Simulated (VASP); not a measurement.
From VASP inputs to the unnamed code: CsI (strained measured structure)

INCAR

```
ENCUT = 520
METAGGA = R2SCAN
ISMEAR = 0
LASPH = .TRUE.
NBANDS = 15
ISIF = 2
EDIFF = 1E-7
PREC = Accurate
ALGO = Normal
IBRION = -1
LREAL = .FALSE.
NELM = 120
LCHARG = .FALSE.
LWAVE = .FALSE.
NSW = 0
SIGMA = 0.01
```

KPOINTS

```
KPOINTS created by Atomic Simulation Environment
0
Gamma
6 6 6
0 0 0
```

KPOINTS_OPT

```
special points
5
Reciprocal
0.0000000000 0.0000000000 0.0000000000 1
0.0000000000 0.5000000000 0.0000000000 1
0.5000000000 0.5000000000 0.0000000000 1
0.5000000000 0.5000000000 0.5000000000 1
0.0000000000 0.5000000000 0.5000000000 1
```

POSCAR

```
Cs I
 1.0000000000000000
     4.6080831759000001    0.0000000000000000    0.0000000000000000
     0.0000000000000000    4.6080831759000001    0.0000000000000000
     0.0000000000000000    0.0000000000000000    4.8730479584999999
 Cs  I
   1   1
Cartesian
  0.0000000000000000  0.0000000000000000  0.0000000000000000
  2.3040415879500000  2.3040415879500000  2.4365239792499995
```

VASP ran with the recommended PBE PAW datasets (16 valence electrons in the cell).

Q: Write an unnamed-code input for this cell and level of theory.

A: 

```yaml
crystal:
  lattice:
    - [4.6080831759, 0.0, 0.0]
    - [0.0, 4.6080831759, 0.0]
    - [0.0, 0.0, 4.8730479585]
  atoms:
    - { symbol: Cs, position: [0.0, 0.0, 0.0] }
    - { symbol: I, position: [0.5, 0.5, 0.5] }
kpoints:
  mp_grid: { grid: [6, 6, 6] }
  band_path:
    path:
      - [0.0, 0.0, 0.0]
      - [0.0, 0.5, 0.0]
      - [0.5, 0.5, 0.0]
      - [0.5, 0.5, 0.5]
      - [0.0, 0.5, 0.5]
    npoints: 1
hamiltonian:
  xc: r2scan
scf:
  occupations: { method: fixed }
  n_extra_bands: 4
output:
  forces: true
  stress: true
  eigenvalues: true
```

Other inputs would serve too.

```
                               VASP   unnamed
gap between bands v and c   4.16 eV   4.17 eV
         least direct gap   4.25 eV   4.27 eV
                 pressure  -0.6 GPa  -0.6 GPa
```

Datasets and cutoffs are each program's own. VASP's cell holds 16 valence electrons and the unnamed code's 26. The unnamed code's stress includes a Pulay correction; VASP's doesn't.

The r2SCAN single point behind this (2 atoms in its input) took 2.3 min (wall time) on one MPI rank of Intel Xeon Platinum 8488C. Command: `mpirun -np 1 vasp_std`. The host was shared with other jobs, which can slow a run.
